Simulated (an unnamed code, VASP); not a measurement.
# One calculation of C, two programs

```
C
1.0
     0.00000    2.13825    3.29328
     1.23541    0.00000    3.29328
     1.23541    2.13825    0.00000
C
2
Direct
  0.16670 0.83330 0.16670
  0.83330 0.16670 0.83330
```

Alike in both runs: functional BLYP; dispersion D3(BJ); k mesh 15 × 15 × 15; occupations gaussian, width 0.15 eV; no spin polarisation.

The unnamed code relaxed the structure, and its values are those at the end. VASP's run is a single point on that final structure, the one shown.

|  | VASP | unnamed code |
| --- | --- | --- |
| version | VASP 6.6.1 | unnamed code |
| potentials or method | VASP PAW PBE potentials, release 64 (C) | plane waves, PAW |
| plane-wave cutoff (eV) | 520 | 422 |
| valence electrons in the cell | 8 | 8 |

|  | VASP | unnamed code | unnamed code less VASP |
| --- | --- | --- | --- |
| pressure (GPa) | 0.3 | 0.0 | -0.36 |
| dispersion energy (meV/atom) | -303.1 | -303.1 | -0.03 |

The unnamed code warned: «stress_scf_threshold_loose».

Caveats: the PAW data sets were made with another functional, which shifts forces and pressure a little (VASP).
